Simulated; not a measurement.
# ZrTiN2 (P4/mmm): a series of runs, part 3 of 3

Earlier steps stand in the parts before.

## Step 5: Density of states, PBEsol

Contents of input.yaml:

```yaml
crystal:
  lattice:
    - [3.158743, 0.0, 0.0]
    - [0.0, 3.158743, 0.0]
    - [0.0, 0.0, 4.459663]
  atoms:
    - { symbol: Zr, position: [0.0, 0.0, 0.0] }
    - { symbol: Ti, position: [0.5, 0.5, 0.5] }
    - { symbol: "N", position: [0.5, 0.5, 0.0] }
    - { symbol: "N", position: [0.0, 0.0, 0.5] }
hamiltonian:
  xc: pbesol
  pseudopotentials: { kind: paw }
kpoints:
  mp_grid: { grid: [8, 8, 6] }
scf:
  occupations: { method: fermi_dirac, width: 0.05 }
  n_extra_bands: 10
output:
  forces: true
  stress: true
  eigenvalues: true
  dos: { projected: false, de: 0.05, nscf_kmesh: { grid: [12, 12, 9] } }
```

Potentials or basis: built-in PAW.

Run with:

```console
$ dft run input.yaml --threads 2 --pin off --max-ram 5632MiB --backend cpu --events-out ev --progress --plain --runs-dir out
```

Log:

```text
Warning: RAYON_NUM_THREADS=2 ignored (pool sized by the plan → 2); use --threads N
scf.n_extra_bands = 10 over 17 filled bands (N_el = 34.0): the run solves 27 bands
Engine: dft, aarch64-unknown-linux-gnu
Pseudopotentials: kind: paw
Pseudopotential: Zr, paw, valence charge 12, recommended cutoff 420 eV (normal), Zr.paw
Pseudopotential: Ti, paw, valence charge 12, recommended cutoff 420 eV (normal), Ti.paw
Pseudopotential: N, paw, valence charge 5, recommended cutoff 420 eV (normal), N.paw
Functional definition: PBEsol
  exchange = pbesol_x
  correlation = pbesol_c
Crystal: 4 atoms, lattice volume = 44.497 Å³
Basis set: ecut = 420 eV, 855 PW (Γ), exchange–correlation on 48×48×60 points (8 copies of the dense FFT grid, shifted against one another)
Bands: 27, of which v1, the nominal top of the filled ones, is band 17 counted from 1 (16 counted from 0)
Symmetry: 16 space group operations
Space group: P4/mmm (ITA 123), of the structure as read, at distance tolerance 3.5e-5 Å
k-points: 60 of 384
Non-local potential: Zr, projectors of the file, l = 0: 3, l = 1: 2, l = 2: 2, l = 3: 2
Non-local potential: Ti, projectors of the file, l = 0: 3, l = 1: 2, l = 2: 3, l = 3: 1
Non-local potential: N, projectors of the file, l = 0: 2, l = 1: 2, l = 2: 1
PAW form: soft (Blöchl's): semilocal exchange-correlation on the pseudo side does not see the compensation charge
PAW frozen core: Zr, regenerated for the run's functional, and the local potential with it (the file was generated under x = pbe(κ = 0.804, μ = 0.2195149727645171), c = pbe(β = 0.06672455060314922))
PAW frozen core: Ti, regenerated for the run's functional, and the local potential with it (the file was generated under x = pbe(κ = 0.804, μ = 0.2195149727645171), c = pbe(β = 0.06672455060314922))
PAW frozen core: N, regenerated for the run's functional, and the local potential with it (the file was generated under x = pbe(κ = 0.804, μ = 0.2195149727645171), c = pbe(β = 0.06672455060314922))
PAW one-centre angular grid: Zr, 590 points (default); XC on 64 Gauss nodes
PAW one-centre angular grid: Ti, 590 points (default); XC on 64 Gauss nodes
PAW one-centre angular grid: N, 110 points (default); XC on 64 Gauss nodes
Initial density: superposition of atomic densities (neutral atoms: chi_scale 0, normalization atom), corrected by the library's trained network
Initial wavefunctions: pseudopotential atomic-orbital guess
Functional: x = pbesol(κ = 0.804, μ = 0.12345679012345678), c = pbesol(β = 0.046)
SCF iter   1: F=—  HF=-7366.819210 eV  |F-HF|=—  |Δ(HF+E_count)|=         —  Δρ=1.35e-2  dr2=9.07e-2  ethr=1.77e-3  ⟨swp⟩=5.1  Hψ=6195  notcnv=0  defer=37
preconditioner: auto → Kerker (q_TF=auto, 2.609 Å⁻¹)  [metal: Δε(μ)=0.045 eV  Ē_g=10.294 eV  σ=0.050 eV  W_gap=0.21  n_scr=14 (ndim 8)  ℏωp=23.6 eV  f_vac=0.000  D(μ)=2.72/eV (n_scr^D=28)]
SCF iter   2: F=—  HF=-7366.801838 eV  |F-HF|=—  |Δ(HF+E_count)|=   1.74e-2  Δρ=6.16e-3  dr2=2.31e-2  ethr=2.67e-4  ⟨swp⟩=2.0  Hψ=2533  notcnv=0  defer=106
SCF iter   3: F=—  HF=-7366.796915 eV  |F-HF|=—  |Δ(HF+E_count)|=   4.92e-3  Δρ=1.00e-3  dr2=7.80e-4  ethr=6.78e-5  ⟨swp⟩=2.0  Hψ=2380  notcnv=0  defer=106
SCF iter   4: F=—  HF=-7366.796756 eV  |F-HF|=—  |Δ(HF+E_count)|=   1.59e-4  Δρ=1.56e-4  dr2=2.47e-5  ethr=2.29e-6  ⟨swp⟩=1.8  Hψ=1636  notcnv=0  defer=106
SCF iter   5: F=—  HF=-7366.796771 eV  |F-HF|=—  |Δ(HF+E_count)|=   1.48e-5  Δρ=4.43e-5  dr2=2.15e-6  ethr=7.28e-8  ⟨swp⟩=2.5  Hψ=2035  notcnv=0  defer=106
SCF iter   6: F=—  HF=-7366.796770 eV  |F-HF|=—  |Δ(HF+E_count)|=   4.98e-7  Δρ=1.12e-5  dr2=1.11e-7  ethr=6.33e-9  ⟨swp⟩=2.0  Hψ=1998  notcnv=0  defer=106
SCF iter   7: F=-7366.796770 eV  HF=-7366.796770 eV  |F-HF|=1.16e-9  |Δ(HF+E_count)|=   2.21e-8  Δρ=2.61e-6  dr2=2.89e-9  ethr=2.94e-10  ⟨swp⟩=7.8  Hψ=5155  notcnv=0
SCF 1 converged in 7 iterations: F = -7366.796770 eV  dr2 = 2.89e-9
NSCF: frozen V_eff on 140 k-points
SCF converged after 7 iterations
Free energy (F): -7366.796770 eV
Harris-Foulkes:  -7366.796770 eV  (|F-HF|=1.16e-9)
Internal energy: -7366.775362 eV  (E = F + TS)
E sigma→0 (E₀):  -7366.786066 eV
Entropy (-TS):   -0.021408 eV (-5.352 meV/atom)
Fermi energy:    16.636507 eV
--- Per-component energies (eV) ---
  E_band       = -137.065687
  E_kinetic    = 869.519692
  E_local      = -1468.352590  (includes V_loc(G=0)·N_el)
  E_nonlocal   = 177.734483
  E_hartree    = 520.090342
  E_xc         = -379.846752
  E_vxc        = -468.770195  (∫ρ·V_xc dr)
  E_paw        = -4165.456439  (= ΣΔE_a)
  E_vpaw       = -287.378142  (= ΣTr[D̂ρ^β])
  E_aug_tail   = 0.000335  (compensation charges beyond the density's cutoff)
  E_ewald      = -2920.825735
  E_core_change = 0.361302  (= ΣΔE_core)
  E_smearing   = -0.021408  (= −TS)
  E_closure    = 0.000000  (closes the sum)
  Σ components = -7366.796770   (vs F -7366.796770, Δ=0.00e0)
--- Forces (eV/Å), atoms counted from 1 ---
  atom   1  Zr    -0.00000000     0.00000000     0.00000000
  atom   2  Ti     0.00000000    -0.00000000     0.00000000
  atom   3  N      0.00000000     0.00000000     0.00000000
  atom   4  N     -0.00000000     0.00000000     0.00000000
  max |Σ_I F_I| component: 1.76e-29 eV/Å
--- Stress (GPa, compression-positive) ---
      -10.149045       0.000000       0.000000
        0.000000     -10.149045       0.000000
        0.000000       0.000000      -9.548409
  P = ⅓ Tr σ = -9.9488 GPa (-99.488 kbar)
--- Band table (eV; the first three rows and the last of 60) ---
  k-point 0: bands = ["-41.0113", "-32.4744", "-17.4016", "-17.3004", "-17.3004", "-10.7177", "-10.3693", "-10.3693", "0.3100", "1.2011", "11.6370", "13.5011", "13.5823", "13.5823", "14.3741", "14.3741", "14.4324", "16.1611", "16.1611", "16.1970", "17.3217", "17.4719", "19.7100", "20.1237", "20.1237", "20.2615", "21.3231"]
  k-point 1: bands = ["-41.0112", "-32.4745", "-17.4014", "-17.3000", "-17.3000", "-10.7475", "-10.3697", "-10.3697", "0.4760", "1.2893", "11.3199", "13.2940", "13.5283", "13.5283", "13.6341", "14.0691", "14.0691", "15.9569", "16.6666", "16.6666", "17.3587", "18.2068", "19.6513", "20.1609", "20.1609", "20.7501", "21.6295"]
  k-point 2: bands = ["-41.0110", "-32.4747", "-17.4009", "-17.2993", "-17.2993", "-10.8059", "-10.3705", "-10.3705", "0.8211", "1.4869", "10.7859", "11.7020", "13.4200", "13.4200", "13.6758", "13.6758", "14.0109", "15.3784", "17.4382", "17.5386", "17.5386", "18.8654", "19.5286", "20.1643", "20.1643", "21.2016", "22.8116"]
  k-point 59: bands = ["-40.9774", "-32.3416", "-17.4600", "-17.4600", "-17.3657", "-10.9753", "-10.9753", "-10.6631", "1.2352", "2.2492", "11.1151", "11.1151", "11.4048", "11.4307", "12.3739", "12.3739", "17.1812", "17.1812", "18.3083", "18.3083", "18.5616", "18.9446", "19.6945", "21.8728", "22.2021", "23.4811", "27.1681"]
```

dos.tsv:

```text
# E-E_F[eV]	g_bin_mean(E)[states/eV]	N(E)
# format = dft-dos/2
# fermi_ev = 16.627696
# fermi_mp_grid = 12 12 9
# fermi_mp_shift = 0 0 0
# nscf_kmesh_grid = 12 12 9
# nscf_kmesh_shift = 0 0 0
# tetrahedron_fermi_ev = 16.659092
# g_bin_mean(E): the states in a bin one row spacing wide, centred on E, divided by that spacing. States that the method places at a single energy (under output.dos.method: tetrahedron, those of a tetrahedron whose four corners have one energy) are counted whole in the row whose bin holds that energy (on the edge of two bins, in the lower row). The sum of g_bin_mean over a run of rows, times the row spacing, is the number of states from half a spacing under the first of them to half a spacing over the last (a plain sum, not the trapezoid rule).
-58.138967	0.000000e0	0.000000e0
-58.088967	0.000000e0	0.000000e0
-58.038967	0.000000e0	0.000000e0
-57.988967	0.000000e0	0.000000e0
-57.938967	0.000000e0	0.000000e0
-57.888967	0.000000e0	0.000000e0
[... 1375 lines left out ...]
10.911033	0.000000e0	5.400000e1
10.961033	0.000000e0	5.400000e1
```

Wall time 3.5 s (2 threads of Arm Neoverse V2, shared host); peak memory 0.37 GiB.

Results:

| Item | Value |
| --- | --- |
| Free energy | -7366.7968 eV |
| Pressure | -9.9 GPa |
| Band gap on the k mesh | none (metal or under the smearing width) |
| Density of states at the Fermi level | 1.73 states/eV per cell |

Stress tensor (GPa, compression positive):
```
-10.15   0.00   0.00
  0.00 -10.15   0.00
  0.00   0.00  -9.55
```

Levels at points of the mesh, in eV from the Fermi level:
```tsv
k point	band 14	band 15	band 16	band 17	band 18	band 19	band 20	band 21
(0.00, 0.00, 0.00)	-3.05	-2.26	-2.26	-2.20	-0.48	-0.48	-0.44	0.69
(0.00, 0.00, -0.50)	-3.27	-3.10	-3.10	-2.22	-1.76	0.84	1.35	1.35
(0.00, -0.50, 0.00)	-5.30	-4.68	-4.03	0.63	1.13	1.36	2.17	2.36
(0.00, -0.50, -0.50)	-5.67	-5.04	-5.02	1.36	1.48	1.66	3.42	3.61
(-0.50, -0.50, 0.00)	-3.08	-3.08	-2.94	-2.94	-2.58	1.51	1.92	2.07
(-0.50, -0.50, -0.50)	-5.21	-4.26	-4.26	0.54	0.54	1.67	1.67	1.93
```

States per cell in windows of 1 eV (zero at the Fermi level; states under -8 eV left out):
```tsv
from (eV)	total
-8.0	0.27
-7.0	1.78
-6.0	3.03
-5.0	4.81
-4.0	1.95
-3.0	0.26
-2.0	0.53
-1.0	1.21
0.0	2.42
1.0	3.26
2.0	3.20
3.0	4.15
4.0	1.76
5.0	1.67
6.0	1.58
7.0	1.00
```

Caveat: the pressure holds a Pulay correction of +0.4 GPa for the finite cutoff; the PAW data sets come from PBE, with cores solved anew for the run's functional, which leaves a small shift of forces and pressure; the density of states is complete only up to the lowest level of the last band computed.

## Step 6: The runs side by side

| task | spin | points for each segment of the path | atoms under strain | gap on the mesh (eV) | pressure (GPa) |
| --- | --- | --- | --- | --- | --- |
| band structure | SOC, no magnetisation | 14 | - | none | -10.0 |
| phonons | off | - | - | none | - |
| elastic constants | off | - | relaxed | none | -9.9 |
| density of states | off | - | - | none | -9.9 |

Alike in all rows: level PBEsol; potentials or basis built-in PAW; cell as given; k mesh 8 × 8 × 6; cutoff (eV) 420; smearing fermi-dirac 0.05 eV.

Every run on the cell as given and a fine mesh finds a metal.

Caveats: the PAW data sets come from PBE, with cores solved anew for the run's functional, which leaves a small shift of forces and pressure; the cell is more than 3 GPa from zero pressure, which shifts response properties (some runs); elastic constants of metals need much finer meshes, so these are rough (some runs); the density of states is complete only up to the lowest level of the last band computed (some runs).

Total energies depend on the potentials used, so only differences within one code and one set of settings carry meaning.
